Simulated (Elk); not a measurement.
**BaSi2: other settings in Elk**

Aim: repeat a run on BaSi2 with other settings (mixtype 1, k mesh 4×4×3, gmaxvr 17) and see what moves. Methods of the runs shown: Elk.

Program: Elk 11.2.3 with local patches. Level of theory: DFT, PBE, all-electron APW+lo, core hole, Dirac cores, scalar-relativistic bands. These are calculated values, not measurements.

### 1 The system as given

Symmetry: P-3m1, No. 164, trigonal system. The conventional cell has a = 4.047 Å, b = 4.047 Å, c = 5.330 Å, α = 90.00°, β = 90.00°, γ = 120.00°. Around Ba (site symmetry -3m) lie 6 Si at 3.28 Å. Around Si (site symmetry 3m) lie 3 Si at 2.45 Å and 3 Ba at 3.28 Å.

Coordinates:

```xyz
3
Lattice="4.0470 0.0000 0.0000 -2.0235 3.5048 0.0000 0.0000 0.0000 5.3300" Properties=species:S:1:pos:R:3 pbc="T T T"
Ba    0.0000    0.0000    0.0000
Si    0.0000    2.3365    2.3026
Si    2.0235    1.1683    3.0274
```

Elk's input and logs are in atomic units (hartree, bohr).

Atoms are numbered in the order of the input: Ba1, Si2, Si3.

### 2 Reference

Contents of elk.in:

```
tasks
  0
  10

xctype
  20

rgkmax
  7.0

gmaxvr
  12.0

lmaxapw
  8

lmaxo
  6

lmaxi
  3

nrmtscf
  1.5

nempty
  10

epspot
  1e-06

epsengy
  1e-05

maxscl
  120

lradstp
  4

swidth
  0.003

sppath
  './'

avec
  7.64772162636 0.00000000000 0.00000000000
  -3.82386081318 6.62312120947 0.00000000000
  0.00000000000 0.00000000000 10.07224024426

atoms
  2
  'Ba_h1.in'
  1
  0.000000000000 0.000000000000 0.000000000000   0.000 0.000 0.000
  'Si.in'
  2
  0.333333333000 0.666666667000 0.432000000000   0.000 0.000 0.000
  0.666666667000 0.333333333000 0.568000000000   0.000 0.000 0.000

ngridk
  7 7 5

wplot
  150 100 1
  -0.45 0.75
```

Contents of Ba_h1.in:

```
 'Ba_h1'    : spsymb
 'barium'                                   : spname
  -56.0000    : spzn
   250331.8071                              : spmass
  0.267261E-06    2.7900    58.1865    700    : rminsp, rmt, rmaxsp, nrmt
  19    : nstsp
   1   0   1   2.00000  T    : nsp, lsp, ksp, occsp, spcore
   2   0   1   2.00000  T
   2   1   1   2.00000  T
   2   1   2   4.00000  T
   3   0   1   2.00000  T
   3   1   1   2.00000  T
   3   1   2   3.00000  T
   3   2   2   4.00000  T
   3   2   3   6.00000  T
   4   0   1   2.00000  T
   4   1   1   2.00000  T
   4   1   2   4.00000  T
   4   2   2   4.00000  F
   4   2   3   6.00000  F
   5   0   1   2.00000  F
   5   1   1   2.00000  F
   5   1   2   4.00000  F
   6   0   1   2.00000  F
   6   1   1   1.00000  F
   1                                        : apword
    0.1500   0  F                           : apwe0, apwdm, apwve
   0                                        : nlx
  7    : nlorb
   0   2                                    : lorbl, lorbord
    0.1500   0  F                           : lorbe0, lorbdm, lorbve
    0.1500   1  F
   1   2                                    : lorbl, lorbord
    0.1500   0  F                           : lorbe0, lorbdm, lorbve
    0.1500   1  F
   2   2                                    : lorbl, lorbord
    0.1500   0  F                           : lorbe0, lorbdm, lorbve
    0.1500   1  F
   2   2                                    : lorbl, lorbord
    0.1500   0  F                           : lorbe0, lorbdm, lorbve
   -3.2515   0  T
   0   2                                    : lorbl, lorbord
    0.1500   0  F                           : lorbe0, lorbdm, lorbve
   -1.2408   0  T
   1   2                                    : lorbl, lorbord
    0.1500   0  F                           : lorbe0, lorbdm, lorbve
   -0.6670   0  T
   3   2
    0.5000   0  F
    0.5000   1  F
```

Contents of Si.in:

```
 'Si'                                       : spsymb
 'silicon'                                  : spname
  -14.0000                                  : spzn
   51196.73458                              : spmass
  0.534522E-06    2.1900    46.0261    400    : rminsp, rmt, rmaxsp, nrmt
   7                                        : nstsp
   1   0   1   2.00000  T                   : nsp, lsp, ksp, occsp, spcore
   2   0   1   2.00000  T
   2   1   1   2.00000  T
   2   1   2   4.00000  T
   3   0   1   2.00000  F
   3   1   1   1.00000  F
   3   1   2   1.00000  F
   1                                        : apword
    0.1500   0  F                           : apwe0, apwdm, apwve
   0                                        : nlx
  3    : nlorb
   0   2                                    : lorbl, lorbord
    0.1500   0  F                           : lorbe0, lorbdm, lorbve
    0.1500   1  F
   1   2                                    : lorbl, lorbord
    0.1500   0  F                           : lorbe0, lorbdm, lorbve
    0.1500   1  F
   2   2
    0.3000   0  F
    0.3000   1  F
```

Started as:

```
$ OMP_NUM_THREADS=1 elk
```

### 3 With mixtype 1, k mesh 4×4×3, gmaxvr 17

Changes to elk.in since step 2:

```diff
@@ -2,3 +2,2 @@
   0
-  10
 
@@ -11,3 +10,3 @@
 gmaxvr
-  12.0
+  17
 
@@ -43,2 +42,5 @@
 
+mixtype
+  1
+
 sppath
@@ -62,6 +64,2 @@
 ngridk
-  7 7 5
-
-wplot
-  150 100 1
-  -0.45 0.75
+  4 4 3
```

Ba_h1.in is that of step 2.

Si.in is that of step 2.

(Steps that only read results are left out.)

Q: Predict the outcome of this session. Wanted: change of total energy; largest change of a sphere charge; gap.

**Answer**, as computed:

```
                         quantity          value
           change of total energy  -7.3 meV/atom
largest change of a sphere charge        0.008 e
                              gap    none → none
```

In words: The total energy moves by -7.3 meV/atom. Sphere charges move by at most 0.008 e. More than one setting changed, so the shift can have more than one cause.

Time and hardware: of two timed runs behind this (inputs of 3 atoms), the shorter took 22 s of wall time and the longer 34 s, on one thread of Intel Xeon Platinum 8488C (Sapphire Rapids). The hosts were shared with other jobs.
